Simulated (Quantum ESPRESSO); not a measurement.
The system is NbRu.

```
CELL_PARAMETERS angstrom
3.00000 0.00000 0.00000
0.00000 3.00000 0.00000
0.00000 0.00000 3.38000
ATOMIC_POSITIONS crystal
Ru 0.50000 0.50000 0.50000
Nb 0.00000 0.00000 0.00000
```

Base run:

- Program: Quantum ESPRESSO 7.5
- Functional: PBEsol
- Potentials or basis: PseudoDojo 0.4.1 SR PBEsol standard
- Cutoff: 1143 eV
- Density cutoff: 4572 eV
- k mesh: 9 × 9 × 8
- Occupations: fermi-dirac, width 0.05 eV
- Spin: no spin polarisation

Its results: band gap on the k mesh none (metal or under the smearing width); pressure 5.0 GPa.

The run is repeated on the same cell with these changes: potentials or basis from PseudoDojo 0.4.1 SR PBEsol standard to PseudoDojo 0.4 FR PBEsol standard; spin from no spin polarisation to spin-orbit coupling, no magnetisation. What comes out?

Band gap on the k mesh none (metal or under the smearing width); pressure 5.4 GPa.

Wall time of the runs with 2 atoms in the input: PBEsol band structure, 65 s; PBEsol band structure with spin-orbit coupling, 4.9 min. They ran on 2 MPI ranks of Arm Neoverse V1. This isn't a like-for-like benchmark. The hosts were shared with other jobs.
